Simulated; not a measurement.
# TiRu (Pm-3m): a series of runs

The runs below take TiRu through band structure, elastic constants, with PBEsol+D4, revPBE+D3(BJ).

Everything below comes from runs of the program. Logs are shortened: lines on timing, memory, paths and dates and some standing lists are left out, and cuts for length are marked.

## (1) The structure

Symmetry: Pm-3m, No. 221, cubic system. The conventional cell has a = 3.067 Å, b = 3.067 Å, c = 3.067 Å, α = 90.00°, β = 90.00°, γ = 90.00°. Ru (site symmetry m-3m) is surrounded by 8 Ti at 2.66 Å. Ti (site symmetry m-3m) is surrounded by 8 Ru at 2.66 Å.

## (2) Band structure, PBEsol+D4

Contents of input.yaml:

```yaml
crystal:
  lattice:
    - [3.067, 0.0, 0.0]
    - [0.0, 3.067, 0.0]
    - [0.0, 0.0, 3.067]
  atoms:
    - { symbol: Ru, position: [0.0, 0.0, 0.0] }
    - { symbol: Ti, position: [0.5, 0.5, 0.5] }
kpoints:
  mp_grid: { grid: [9, 9, 9] }
  band_path:
    path:
      - [0.0, 0.0, 0.0]
      - [0.0, 0.5, 0.0]
      - [0.5, 0.5, 0.0]
      - [0.0, 0.0, 0.0]
      - [0.5, 0.5, 0.5]
      - [0.0, 0.5, 0.0]
    npoints: 8
scf:
  occupations: { method: methfessel_paxton, width: 0.1 }
hamiltonian:
  xc: pbesol
  dispersion: d4
  pseudopotentials: { kind: all_electron, lapw: { basis_error: 0.001 } }
output:
  forces: true
  stress: true
  eigenvalues: true
```

Potentials or basis: all-electron LAPW, scalar-relativistic.

Command:

```sh
$ dft run input.yaml --threads 1 --pin off --max-ram 3072MiB --backend cpu --events-out ev --progress --plain --runs-dir out
```

What it wrote:

```text
Warning: RAYON_NUM_THREADS=1 ignored (pool sized by the plan → 1); use --threads N
LAPW: plane waves up to 8.415 Å⁻¹, error target 1.0e-3 eV per atom; small_component_spin mean_spin; Ti in spheres of 1.306 Å, 12 of its electrons in bands, Dirac shells []; Ru in spheres of 1.350 Å, 26 of its electrons in bands, Dirac shells [] (how accurate: hamiltonian.pseudopotentials.lapw.basis_error, Limitations)
Engine: dft, x86_64-unknown-linux-gnu
Pseudopotentials: kind: all_electron
Pseudopotential: Ru, LAPW, valence charge 26, lapw/all_electron/scalar/gaussian/Ru, Koelling and Harmon's equation, gaussian nucleus
Pseudopotential: Ti, LAPW, valence charge 12, lapw/all_electron/scalar/gaussian/Ti, Koelling and Harmon's equation, gaussian nucleus
Functional definition: PBEsol
  exchange = pbesol_x
  correlation = pbesol_c
Crystal: 2 atoms, lattice volume = 28.850 Å³
Basis set: ecut = 269.79684651375493 eV, 257 PW (Γ), exchange–correlation at level 2
Bands: 23, of which v1, the nominal top of the filled ones, is band 19 counted from 1 (18 counted from 0)
Symmetry: 48 space group operations
Space group: Pm-3m (ITA 221), of the structure as read, at distance tolerance 3.1e-5 Å
k-points: 35 of 729
Non-local potential: Ru, projectors of the file, none
Non-local potential: Ti, projectors of the file, none
Initial density: superposition of atomic densities (chi_scale 0.1, normalization cell, long waves kept (reshape's long-wave potential 0.00 eV rms))
Initial wavefunctions: plane waves of lowest kinetic energy (no species holds an atomic orbital)
Functional: x = pbesol(κ = 0.804, μ = 0.12345679012345678), c = pbesol(β = 0.046)
iter 1 solved again at ethr=4.10e-3 eV; its pass at ethr=1.00e-1 eV (dr2=1.56e0 eV) is discarded
SCF iter   1: F=—  HF=-146443.827222 eV  |F-HF|=—  |Δ(HF+E_count)|=         —  Δρ=6.74e-2  dr2=1.56e0  ethr=4.10e-3  ⟨swp⟩=2.0  Hψ=5498  notcnv=0
preconditioner: auto → none  [metal: Δε(μ)=0.057 eV  Ē_g=4.682 eV  σ=0.100 eV  W_gap=0.44  n_scr=6 (ndim 8)  ℏωp=23.9 eV  f_vac=0.000  D(μ)=0.77/eV (n_scr^D=6)  sad-step TF]
SCF iter   2: F=—  HF=-146444.660665 eV  |F-HF|=—  |Δ(HF+E_count)|=   8.33e-1  S|Δr|=    0.00e0  Δρ=1.04e-1  dr2=5.49e0  ethr=4.10e-3  ⟨swp⟩=2.5  Hψ=2442  notcnv=0  recentre
SCF iter   3: F=—  HF=-146442.723733 eV  |F-HF|=—  |Δ(HF+E_count)|=    1.94e0  S|Δr|=    0.00e0  Δρ=3.39e-2  dr2=4.29e-1  ethr=4.10e-3  ⟨swp⟩=2.2  Hψ=2424  notcnv=0
iter 4 solved again at ethr=5.56e-5 eV; its pass at ethr=1.13e-3 eV (dr2=2.11e-2 eV) is discarded
SCF iter   4: F=—  HF=-146442.519440 eV  |F-HF|=—  |Δ(HF+E_count)|=   2.04e-1  S|Δr|=    0.00e0  Δρ=8.00e-3  dr2=2.12e-2  ethr=5.56e-5  ⟨swp⟩=2.0  Hψ=4190  notcnv=0
SCF iter   5: F=—  HF=-146442.514407 eV  |F-HF|=—  |Δ(HF+E_count)|=         —  Δρ=4.74e-3  dr2=1.17e-2  ethr=5.56e-5  ⟨swp⟩=2.1  Hψ=2460  notcnv=0
the basis was enlarged: its passes take 762.4 KiB over the memory plan, 1 of 1 planned eigensolver slots
SCF iter   6: F=—  HF=-146442.510472 eV  |F-HF|=—  |Δ(HF+E_count)|=   3.94e-3  S|Δr|=    0.00e0  Δρ=1.44e-3  dr2=1.06e-3  ethr=3.07e-5  ⟨swp⟩=2.0  Hψ=2449  notcnv=0
SCF iter   7: F=—  HF=-146442.510097 eV  |F-HF|=—  |Δ(HF+E_count)|=   3.75e-4  S|Δr|=    0.00e0  Δρ=1.14e-4  dr2=3.71e-6  ethr=2.78e-6  ⟨swp⟩=2.0  Hψ=2454  notcnv=0
SCF iter   8: F=—  HF=-146442.510094 eV  |F-HF|=—  |Δ(HF+E_count)|=   2.88e-6  S|Δr|=    0.00e0  Δρ=2.16e-5  dr2=1.34e-7  ethr=9.78e-9  ⟨swp⟩=2.1  Hψ=2464  notcnv=0
SCF iter   9: F=-146442.510094 eV  HF=-146442.510094 eV  |F-HF|=1.70e-8  |Δ(HF+E_count)|=   4.52e-8  S|Δr|=    0.00e0  Δρ=4.46e-6  dr2=8.83e-9  ethr=3.53e-10  ⟨swp⟩=2.1  Hψ=2459  notcnv=0
SCF 1 converged in 9 iterations: F = -146442.510094 eV  dr2 = 8.83e-9
NSCF: frozen V_eff on 41 k-points
SCF converged after 9 iterations
Stability not checked: this state was not tested for a lower state beside it, because cold or Methfessel-Paxton smearing, or corrected tetrahedra, fill the levels in a way that the test cannot read (fill_not_monotonic; see scf.lower_state_search)
Free energy (F): -146442.510094 eV
Harris-Foulkes:  -146442.510094 eV  (|F-HF|=1.70e-8)
Internal energy: -146442.510934 eV  (E = F + TS)
E sigma→0 (E₀):  -146442.510304 eV
Entropy (-TS):   0.000840 eV (0.420 meV/atom)
Fermi energy:    20.425629 eV
Step filling:    the computed levels leave a gap of 0.2166 eV = 2.2 smearing widths at the electron count; against every level under it full and every level over it empty, smearing changes F+E_penalty+E_count by +0.286 meV and its σ→0 estimate by +0.077 meV
--- Per-component energies (eV) ---
  E_band       = -2665.561618
  E_kinetic    = 151564.405310
  E_xc         = -4700.773402
  E_electrostatic = -293305.724786  (all electrons and nuclei)
  E_disp       = -0.418055  (pairwise vdW)
  E_smearing   = 0.000840  (= −TS)
  E_closure    = 0.000000  (closes the sum)
  E_atoms      = -146423.201134  (free atoms, spherical and without spin; not in F)
  Σ components = -146442.510094   (vs F -146442.510094, Δ=0.00e0)
  Basis errors (estimates in eV, not in F): energy 1.9e-4 per atom: plane waves 1.6e-4 (8.5e-5 summed), levels above the bands 1.8e-176, relativity 1.7e-8, radial functions 2.9e-5, core shells 7.8e-7; eigenvalues (radial functions only) 2.1e-6; not estimated: angular momenta, meshes, grids; target (lapw.basis_error) 1.0e-3; muffin-tin radii Ti 1.306 Å, Ru 1.350 Å
--- Forces (eV/Å), atoms counted from 1 ---
  atom   1  Ru    -0.00000000    -0.00000000    -0.00000000
  atom   2  Ti    -0.00000000     0.00000000    -0.00000000
  max |Σ_I F_I| component: 1.45e-29 eV/Å
--- Stress (GPa, compression-positive) ---
       -6.697784       0.000000       0.000000
        0.000000      -6.697784       0.000000
        0.000000       0.000000      -6.697784
  P = ⅓ Tr σ = -6.6978 GPa (-66.978 kbar)
--- Band table (eV; the first three rows and the last of 35) ---
  k-point 0: bands = ["-249.0432", "-249.0432", "-248.9923", "-248.9923", "-248.9923", "-52.1176", "-36.4290", "-22.0894", "-22.0894", "-22.0894", "-12.6662", "-12.6662", "-12.6662", "13.2228", "15.5044", "15.5044", "18.9813", "18.9813", "18.9813", "21.9804", "21.9804", "23.7242", "23.7242"]
  k-point 1: bands = ["-249.0432", "-249.0432", "-248.9923", "-248.9923", "-248.9923", "-52.1162", "-36.4271", "-22.1055", "-22.0870", "-22.0870", "-12.6965", "-12.6665", "-12.6665", "13.4779", "15.6265", "15.6912", "18.9415", "18.9415", "19.0648", "21.7484", "22.0631", "23.2894", "23.2894"]
  k-point 2: bands = ["-249.0432", "-249.0432", "-248.9923", "-248.9923", "-248.9923", "-52.1127", "-36.4221", "-22.1460", "-22.0808", "-22.0808", "-12.7726", "-12.6675", "-12.6675", "14.1890", "15.9771", "16.1870", "18.8524", "18.8524", "19.2991", "21.1263", "22.2684", "22.4186", "22.4186"]
  k-point 34: bands = ["-249.0432", "-249.0432", "-248.9923", "-248.9923", "-248.9923", "-52.0850", "-36.3660", "-22.2037", "-22.2022", "-22.2022", "-12.8676", "-12.8676", "-12.8637", "16.8972", "17.0368", "17.0368", "18.9220", "18.9220", "18.9539", "21.1422", "21.1422", "23.3077", "23.3077"]
```

bands.tsv:

```text
# k_distance	band_0	band_1	band_2	band_3	band_4	band_5	band_6	band_7	band_8	band_9	band_10	band_11	band_12	band_13	band_14	band_15	band_16	band_17	band_18	band_19	band_20	band_21	band_22
[... 16 lines left out ...]
0.640201	-269.468869	-269.468869	-269.417939	-269.417939	-269.417939	-72.535110	-56.843123	-42.609399	-42.500708	-42.500708	-33.269020	-33.094090	-33.094090	-5.447371	-4.035639	-3.737948	-1.639971	-1.639971	-0.864505	0.041930	1.331764	1.331764	2.001583
[... 33 lines left out ...]
6.538960	-269.468869	-269.468869	-269.417939	-269.417939	-269.417939	-72.530652	-56.836018	-42.651830	-42.500894	-42.499541	-33.341347	-33.103006	-33.099491	-4.238860	-3.329055	-3.286864	-2.012224	-1.558708	-0.958279	-0.486555	0.738470	1.100056	2.052511
6.720036	-269.468869	-269.468869	-269.417939	-269.417939	-269.417939	-72.531491	-56.837963	-42.651054	-42.494304	-42.494304	-33.346692	-33.095144	-33.095144	-4.316038	-3.361763	-3.132510	-1.689357	-1.689357	-0.895404	-0.487358	0.687300	0.687300	1.902522
```

Run time: 12 s. Hardware: 1 thread of Intel Xeon at 2.70GHz, shared host; peak memory 0.33 GiB.

What came out:

```yaml
Free_energy: -146442.5101 eV
Pressure: -6.7 GPa
Band_gap_along_the_path: none (metal or under the smearing width)
```

Levels at the corners of the path, in eV from the Fermi level:
```tsv
point	band 16	band 17	band 18	band 19	band 20	band 21	band 22	band 23
Γ	-4.92	-1.44	-1.44	-1.44	1.55	1.55	3.30	3.30
X	-3.13	-1.69	-1.69	-0.90	-0.49	0.69	0.69	1.90
M	-3.04	-3.04	0.53	0.97	1.31	1.31	1.91	2.88
Γ	-4.92	-1.44	-1.44	-1.44	1.55	1.55	3.30	3.30
R	-3.41	-1.41	-1.41	-1.41	0.61	0.61	2.95	2.95
X	-3.13	-1.69	-1.69	-0.90	-0.49	0.69	0.69	1.90
```

Caveat: pairwise dispersion overbinds metals, which lowers pressure and volume.

[end of part 1 of 2]
